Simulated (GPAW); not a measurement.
# PbS (Cmcm) in GPAW: settings compared

One crystal, PbS, is run at these levels: WC, PBE, revPBE+D3(BJ); tasks: relaxation of cell and atoms, single point.

Program: GPAW 26.7.0. These are calculated values, not measurements. Logs are shortened: lines on timing, memory, paths and dates and some standing lists are left out, and cuts for length are marked. The log counts tension as positive stress, the text compression.

### 1 Starting point

It takes space group Cmcm (No. 63, orthorhombic). The conventional cell has a = 4.160 Å, b = 11.983 Å, c = 4.279 Å, α = 90.00°, β = 90.00°, γ = 90.00°. Pb (site symmetry m2m) has 5 S at 2.69 to 2.99 Å as nearest neighbours. Around S (site symmetry m2m) lie 5 Pb at 2.69 to 2.99 Å.

Measurements of this composition are mostly on another form, of space group No. 225.

### 2 Relaxation of cell and atoms, WC

Contents of run.py:

```python
from ase.filters import FrechetCellFilter
from ase.io import read, write
from ase.optimize import FIRE
from gpaw import GPAW, PW, setup_paths

setup_paths.insert(0, '.')

atoms = read('PbS.cif')

calc = GPAW(mode=PW(600),
            xc='WC',
            kpts={'size': (4, 4, 4), 'gamma': True},
            occupations={'name': 'fermi-dirac', 'width': 0.05},
            nbands=33,
            convergence={'density': 1e-06, 'energy': 1e-06, 'eigenstates': 1e-10},
            maxiter=150,
            txt='gpaw.txt')
atoms.calc = calc
opt = FIRE(FrechetCellFilter(atoms), trajectory='relax.traj', logfile='-')
done = opt.run(fmax=0.02, steps=60)
calc.write('gs.gpw')
write('result.traj', atoms)
print('Converged:', done)
print('Cell:', atoms.cell.cellpar().round(4))
print('Volume:', round(atoms.get_volume(), 4))
print(atoms.get_scaled_positions().round(5))
```

Contents of PbS.cif:

```cif
data_PbS
_cell_length_a 6.34206917
_cell_length_b 6.34206917
_cell_length_c 4.27932094
_cell_angle_alpha 90.00000000
_cell_angle_beta 90.00000000
_cell_angle_gamma 141.70984795
_space_group_name_H-M_alt 'P1'
_space_group_name_Hall 'P 1'
_space_group_IT_number 1
loop_
_space_group_symop_operation_xyz
'x,y,z'
loop_
_atom_site_label
_atom_site_type_symbol
_atom_site_symmetry_multiplicity
_atom_site_Wyckoff_symbol
_atom_site_fract_x
_atom_site_fract_y
_atom_site_fract_z
_atom_site_occupancy
Pb1 Pb 1 a 0.1305633500 0.8694366500 0.2500000000 1
Pb2 Pb 1 a 0.8694366500 0.1305633500 0.7500000000 1
S1 S 1 a 0.3547970900 0.6452029100 0.2500000000 1
S2 S 1 a 0.6452029100 0.3547970900 0.7500000000 1
```

Potentials or basis: PAW data sets generated in the run's folder for this functional, pw.

On the command line:

```bash
$ gpaw-setup -f WC Pb S
$ OMP_NUM_THREADS=1 python run.py
```

gpaw.txt:

```text
__  _  _
 | _ |_)|_||  |
 |__||  | ||/\| - 26.7.0

Input parameters:
  mode=PW(ecut=600.0),
  convergence={'density': 1e-06, 'energy': 1e-06, 'eigenstates': 1e-10},
  kpts=MonkhorstPack(size=(4, 4, 4), gamma=True),
  maxiter=150,
  nbands=33,
  occupations=Occupations(name='fermi-dirac', width=0.05),
  xc=XC(name='WC')

Diagonalizing LCAO Hamiltonian
Converting LCAO to pw mode

                      S    Pb

         Pb   S

Atoms  # Å, Bohr magnetons
|   | symbol |         x |        y |        z |    initial magnetic moments |
|---|--------|-----------|----------|----------|-----------------------------|
| 0 |     Pb | -3.499824 | 3.416735 | 1.069830 | ( 0.0000,  0.0000,  0.0000) |
| 1 |     Pb |  4.864112 | 0.513091 | 3.209491 | ( 0.0000,  0.0000,  0.0000) |
| 2 |      S | -0.961531 | 2.535535 | 1.069830 | ( 0.0000,  0.0000,  0.0000) |
| 3 |      S |  2.325819 | 1.394291 | 3.209491 | ( 0.0000,  0.0000,  0.0000) |

Unit cell  # Å
| periodic |         x |        y |        z |  lengths |     angles |
|----------|-----------|----------|----------|----------|------------|
|      yes |  6.342069 | 0.000000 | 0.000000 | 6.342069 |  90.000000 |
|      yes | -4.977782 | 3.929826 | 0.000000 | 6.342069 |  90.000000 |
|      yes |  0.000000 | 0.000000 | 4.279321 | 4.279321 | 141.709848 |

Number of symmetries: 4
Symmetry operations  # r_c * U_cc + t_c -> r_c
|   | kind |            matrix            |
|---|------|------------------------------|
| 0 |  E   |  1, 0, 0,  0, 1, 0,  0, 0, 1 |
| 1 |  C2  |  0, 1, 0,  1, 0, 0,  0, 0,-1 |
| 2 |  σ   |  0,-1, 0, -1, 0, 0,  0, 0, 1 |
| 3 |  i   | -1, 0, 0,  0,-1, 0,  0, 0,-1 |

BZ-sampling:
  Number of BZ points: 64
  Number of IBZ points: 24

  Monkhorst-Pack size: [4, 4, 4]
  Monkhorst-Pack shift: [0.125, 0.125, 0.125]
[... 168 lines left out ...]
|         16 |         2.769 |     2.000 |
|         17 |         3.502 |     2.000 |
[... 8 lines left out ...]
|         26 |        11.179 |     0.000 |
|         27 |        12.024 |     0.000 |
|        ... |               |           |
|         32 |        15.350 |     0.000 |

Gap: 1.179 eV
Transition (v -> c):
  (s=0, k=2, n=19, [0.00, 0.00, 0.50]) -> (s=0, k=21, n=20, [0.50, 0.50, 0.00])
Direct/indirect transitions are different
Direct gap: 1.540 eV
Transition at: (s=0, k=21, n=19, [0.50, 0.50, 0.00])

Stress tensor  # eV/Ang^3
|         x |        y |         z |
|-----------|----------|-----------|
|  0.012188 | 0.000498 | -0.000000 |
|  0.000498 | 0.013448 |  0.000000 |
| -0.000000 | 0.000000 |  0.015118 |

Forces  # eV/Ang
|        x |        y |        z |
|----------|----------|----------|
|  0.03132 | -0.01087 | -0.00000 |  # Pb   0
| -0.03132 |  0.01087 |  0.00000 |  # Pb   1
| -0.03261 |  0.01132 | -0.00003 |  # S    2
|  0.03261 | -0.01132 |  0.00003 |  # S    3

Interpolating wave functions to new cell

                      S    Pb

         Pb   S

Atoms  # Å, Bohr magnetons
|   | symbol |         x |        y |        z |    initial magnetic moments |
|---|--------|-----------|----------|----------|-----------------------------|
| 0 |     Pb | -3.496782 | 3.413681 | 1.068753 | ( 0.0000,  0.0000,  0.0000) |
| 1 |     Pb |  4.859831 | 0.512579 | 3.206258 | ( 0.0000,  0.0000,  0.0000) |
| 2 |      S | -0.961160 | 2.533408 | 1.068752 | ( 0.0000,  0.0000,  0.0000) |
| 3 |      S |  2.324210 | 1.392851 | 3.206258 | ( 0.0000,  0.0000,  0.0000) |
[... 189 lines left out ...]
|         16 |         2.787 |     2.000 |
|         17 |         3.524 |     2.000 |
[... 8 lines left out ...]
|         26 |        11.224 |     0.000 |
|         27 |        12.055 |     0.000 |
|        ... |               |           |
|         32 |        15.277 |     0.000 |

Gap: 1.175 eV
Transition (v -> c):
  (s=0, k=2, n=19, [0.00, 0.00, 0.50]) -> (s=0, k=21, n=20, [0.50, 0.50, 0.00])
Direct/indirect transitions are different
Direct gap: 1.539 eV
Transition at: (s=0, k=21, n=19, [0.50, 0.50, 0.00])

Stress tensor  # eV/Ang^3
|         x |        y |         z |
|-----------|----------|-----------|
|  0.011277 | 0.000500 | -0.000000 |
|  0.000500 | 0.012544 |  0.000000 |
| -0.000000 | 0.000000 |  0.014216 |

Forces  # eV/Ang
|        x |        y |        z |
|----------|----------|----------|
|  0.01385 | -0.00481 |  0.00002 |  # Pb   0
| -0.01385 |  0.00481 | -0.00002 |  # Pb   1
| -0.02138 |  0.00742 | -0.00001 |  # S    2
|  0.02138 | -0.00742 |  0.00001 |  # S    3

Interpolating wave functions to new cell

                      S    Pb

         Pb   S

Atoms  # Å, Bohr magnetons
|   | symbol |         x |        y |        z |    initial magnetic moments |
|---|--------|-----------|----------|----------|-----------------------------|
| 0 |     Pb | -3.491118 | 3.407860 | 1.066667 | ( 0.0000,  0.0000,  0.0000) |
| 1 |     Pb |  4.851780 | 0.511520 | 3.199999 | ( 0.0000,  0.0000,  0.0000) |
| 2 |      S | -0.960358 | 2.529275 | 1.066666 | ( 0.0000,  0.0000,  0.0000) |
| 3 |      S |  2.321019 | 1.390105 | 3.200000 | ( 0.0000,  0.0000,  0.0000) |
[... 189 lines left out ...]
|         16 |         2.823 |     2.000 |
|         17 |         3.567 |     2.000 |
[... 8 lines left out ...]
|         26 |        11.312 |     0.000 |
|         27 |        12.116 |     0.000 |
|        ... |               |           |
|         32 |        15.338 |     0.000 |

Gap: 1.167 eV
Transition (v -> c):
  (s=0, k=2, n=19, [0.00, 0.00, 0.50]) -> (s=0, k=21, n=20, [0.50, 0.50, 0.00])
Direct/indirect transitions are different
Direct gap: 1.537 eV
Transition at: (s=0, k=21, n=19, [0.50, 0.50, 0.00])

Stress tensor  # eV/Ang^3
|         x |        y |         z |
|-----------|----------|-----------|
|  0.009547 | 0.000488 | -0.000000 |
|  0.000488 | 0.010784 |  0.000000 |
| -0.000000 | 0.000000 |  0.012445 |

Forces  # eV/Ang
|        x |        y |        z |
|----------|----------|----------|
| -0.01891 |  0.00656 |  0.00002 |  # Pb   0
|  0.01891 | -0.00656 | -0.00002 |  # Pb   1
| -0.00049 |  0.00017 | -0.00001 |  # S    2
|  0.00049 | -0.00017 |  0.00001 |  # S    3

Interpolating wave functions to new cell

                      S    Pb

         Pb   S

Atoms  # Å, Bohr magnetons
|   | symbol |         x |        y |        z |    initial magnetic moments |
|---|--------|-----------|----------|----------|-----------------------------|
| 0 |     Pb | -3.483666 | 3.399838 | 1.063705 | ( 0.0000,  0.0000,  0.0000) |
| 1 |     Pb |  4.840960 | 0.509842 | 3.191113 | ( 0.0000,  0.0000,  0.0000) |
| 2 |      S | -0.958991 | 2.523366 | 1.063703 | ( 0.0000,  0.0000,  0.0000) |
| 3 |      S |  2.316285 | 1.386314 | 3.191115 | ( 0.0000,  0.0000,  0.0000) |
[... 189 lines left out ...]
|         16 |         2.875 |     2.000 |
|         17 |         3.626 |     2.000 |
[... 8 lines left out ...]
|         26 |        11.436 |     0.000 |
|         27 |        12.203 |     0.000 |
|        ... |               |           |
|         32 |        15.469 |     0.000 |

Gap: 1.152 eV
Transition (v -> c):
  (s=0, k=2, n=19, [0.00, 0.00, 0.50]) -> (s=0, k=21, n=20, [0.50, 0.50, 0.00])
Direct/indirect transitions are different
Direct gap: 1.534 eV
Transition at: (s=0, k=21, n=19, [0.50, 0.50, 0.00])

Stress tensor  # eV/Ang^3
|         x |        y |         z |
|-----------|----------|-----------|
|  0.007193 | 0.000426 | -0.000000 |
|  0.000426 | 0.008271 |  0.000000 |
| -0.000000 | 0.000000 |  0.009884 |

Forces  # eV/Ang
|        x |        y |        z |
|----------|----------|----------|
| -0.06219 |  0.02159 |  0.00002 |  # Pb   0
|  0.06219 | -0.02159 | -0.00002 |  # Pb   1
|  0.02666 | -0.00925 | -0.00001 |  # S    2
| -0.02666 |  0.00925 |  0.00001 |  # S    3

Interpolating wave functions to new cell

                      S    Pb

         Pb   S

Atoms  # Å, Bohr magnetons
|   | symbol |         x |        y |        z |    initial magnetic moments |
|---|--------|-----------|----------|----------|-----------------------------|
| 0 |     Pb | -3.475640 | 3.390446 | 1.060063 | ( 0.0000,  0.0000,  0.0000) |
| 1 |     Pb |  4.828841 | 0.507443 | 3.180184 | ( 0.0000,  0.0000,  0.0000) |
| 2 |      S | -0.956840 | 2.516013 | 1.060060 | ( 0.0000,  0.0000,  0.0000) |
| 3 |      S |  2.310040 | 1.381876 | 3.180187 | ( 0.0000,  0.0000,  0.0000) |
[... 190 lines left out ...]
|         16 |         2.942 |     2.000 |
|         17 |         3.698 |     2.000 |
[... 8 lines left out ...]
|         26 |        11.587 |     0.000 |
|         27 |        12.309 |     0.000 |
|        ... |               |           |
|         32 |        15.639 |     0.000 |

Gap: 1.131 eV
Transition (v -> c):
  (s=0, k=2, n=19, [0.00, 0.00, 0.50]) -> (s=0, k=21, n=20, [0.50, 0.50, 0.00])
Direct/indirect transitions are different
Direct gap: 1.530 eV
Transition at: (s=0, k=21, n=19, [0.50, 0.50, 0.00])

Stress tensor  # eV/Ang^3
|         x |        y |         z |
|-----------|----------|-----------|
|  0.004557 | 0.000250 | -0.000000 |
|  0.000250 | 0.005190 |  0.000000 |
| -0.000000 | 0.000000 |  0.006673 |

Forces  # eV/Ang
|        x |        y |        z |
|----------|----------|----------|
| -0.10805 |  0.03751 | -0.00000 |  # Pb   0
|  0.10805 | -0.03751 |  0.00000 |  # Pb   1
|  0.05422 | -0.01882 |  0.00000 |  # S    2
| -0.05422 |  0.01882 | -0.00000 |  # S    3

Interpolating wave functions to new cell

                      S    Pb

         Pb   S

Atoms  # Å, Bohr magnetons
|   | symbol |         x |        y |        z |    initial magnetic moments |
|---|--------|-----------|----------|----------|-----------------------------|
| 0 |     Pb | -3.468583 | 3.380809 | 1.056024 | ( 0.0000,  0.0000,  0.0000) |
| 1 |     Pb |  4.817330 | 0.504252 | 3.168064 | ( 0.0000,  0.0000,  0.0000) |
| 2 |      S | -0.953602 | 2.507702 | 1.056020 | ( 0.0000,  0.0000,  0.0000) |
| 3 |      S |  2.302348 | 1.377359 | 3.168068 | ( 0.0000,  0.0000,  0.0000) |
[... 3383 lines left out ...]
Parallelization:
  kpt:    1
  domain: 1
  band:   1

Density:
  Valence electrons: 40.0
  Components: 1
  Grid points: [35 35 24]
  Charge: 0.0  # |e|

Potential:
  Grid points: [35 35 24]

speci
[... cut ...]
ng partial waves for S as LCAO basis

Reference energy: -1156177.455331  # eV

eigensolver:
  PPCG
  Converge bands: occupied
  niter=2

density mixing:
  MSR1-Mixer
  Pratt-step length: 0.05
  Maximum mixing coefficient: 0.75
  Old densities: 10
  SVD Regularization: 0.005
  Good broyden scale: 1.0
  Trust region scale: 1.0
  Backstep threshold: 4.0
  History deletion threshold: 6.0
  Fourier metric: weight=20.0, sigma=0.015
[... 1510 lines left out ...]
Stress tensor  # eV/Ang^3
|         x |         y |         z |
|-----------|-----------|-----------|
|  0.000217 | -0.000110 |  0.000000 |
| -0.000110 | -0.000061 | -0.000000 |
|  0.000000 | -0.000000 | -0.000450 |

Forces  # eV/Ang
|        x |        y |        z |
|----------|----------|----------|
|  0.00670 | -0.00233 |  0.00000 |  # Pb   0
| -0.00670 |  0.00233 | -0.00000 |  # Pb   1
| -0.00217 |  0.00075 |  0.00000 |  # S    2
|  0.00217 | -0.00075 | -0.00000 |  # S    3

# Writing to gs.gpw (mode='')
```

Run time: 19 min. Hardware: 1 thread of AMD EPYC 9R14 (Zen 4), shared host; peak memory 0.72 GiB.

Results:

- Free energy: -19.1072 eV
- Relaxed volume: 24.98 Å³/atom
- Relaxed cell: a = 6.137 Å, b = 6.137 Å, c = 4.216 Å, α = 90.00°, β = 90.00°, γ = 141.01°
- Space group after relaxing (to 0.05 Å): Cmcm (No. 63)
- Energy gained by relaxing: 10.9 meV/atom
- Ionic steps: 40
- Pressure after relaxing: 0.0 GPa
- Largest force after relaxing: 0.007 eV/Å
- Band gap on the k mesh: 1.09 eV, indirect (least direct gap 1.60 eV)

Forces on the atoms (eV/Å):
```
Pb   0.007 -0.002  0.000
Pb  -0.007  0.002  0.000
S   -0.002  0.001  0.000
S    0.002 -0.001  0.000
```

Stress tensor (GPa, compression positive):
```
-0.03  0.02  0.00
 0.02  0.01  0.00
 0.00  0.00  0.07
```

The path:
```
step  energy change (eV)  largest force (eV/Å)  pressure (GPa)  volume (Å³)
   1              0.0000                0.0345           -2.18       106.65
   2             -0.0038                0.0226           -2.03       106.37
   3             -0.0103                0.0200           -1.75       105.81
   4             -0.0178                0.0658           -1.35       105.03
   5             -0.0244                0.1144           -0.88       104.08
   6             -0.0291                0.1534           -0.38       103.05
   7             -0.0318                0.1699            0.07       102.04
   8             -0.0334                0.1583            0.40       101.16
   9             -0.0344                0.1174            0.60       100.40
  10             -0.0353                0.0528            0.64        99.82
  11             -0.0356                0.0511            0.62        99.85
  12             -0.0361                0.0480            0.57        99.90
  13             -0.0368                0.0435            0.51        99.98
  14             -0.0377                0.0378            0.43       100.08
  15             -0.0386                0.0312            0.34       100.19
  16             -0.0396                0.0242            0.24       100.33
  17             -0.0404                0.0172            0.14       100.46
  18             -0.0412                0.0101            0.02       100.61
  19             -0.0418                0.0105           -0.10       100.77
  20             -0.0421                0.0187           -0.21       100.90
  21             -0.0422                0.0286           -0.29       100.98
  22             -0.0422                0.0286           -0.29       100.97
  23             -0.0423                0.0286           -0.28       100.96
  24             -0.0423                0.0286           -0.27       100.94
  25             -0.0423                0.0286           -0.26       100.91
  26             -0.0424                0.0286           -0.24       100.88
  27             -0.0425                0.0285           -0.22       100.84
  28             -0.0425                0.0282           -0.20       100.80
  29             -0.0426                0.0279           -0.17       100.75
  30             -0.0427                0.0273           -0.15       100.68
  31             -0.0428                0.0262           -0.11       100.61
  32             -0.0429                0.0247           -0.08       100.53
  33             -0.0430                0.0224           -0.04       100.43
  34             -0.0431                0.0192            0.00       100.33
  35             -0.0432                0.0152            0.03       100.24
  36             -0.0432                0.0104            0.05       100.14
  37             -0.0433                0.0054            0.06       100.06
  38             -0.0434                0.0028            0.05       100.00
  39             -0.0435                0.0060            0.04        99.96
  40             -0.0436                0.0071            0.02        99.93
```

Final structure:
```xyz
4
Lattice="6.1371 0.0377 0.0000 -4.7935 3.8325 0.0000 0.0000 0.0000 4.2163" Properties=species:S:1:pos:R:3 pbc="T T T"
Pb   -3.4170    3.3546    1.0541
Pb    4.7606    0.5156    3.1622
S    -0.8818    2.4745    1.0541
S     2.2254    1.3957    3.1622
```

Caveat: the k mesh is coarse; the real-space grid changes only in steps as the cell moves; spin-orbit coupling is left out, which as a rule narrows the gap of such compounds by several tenths of an eV; the program warned that so skewed a cell can give wrong results. A k mesh can miss the band edges.

[end of part 1 of 2]
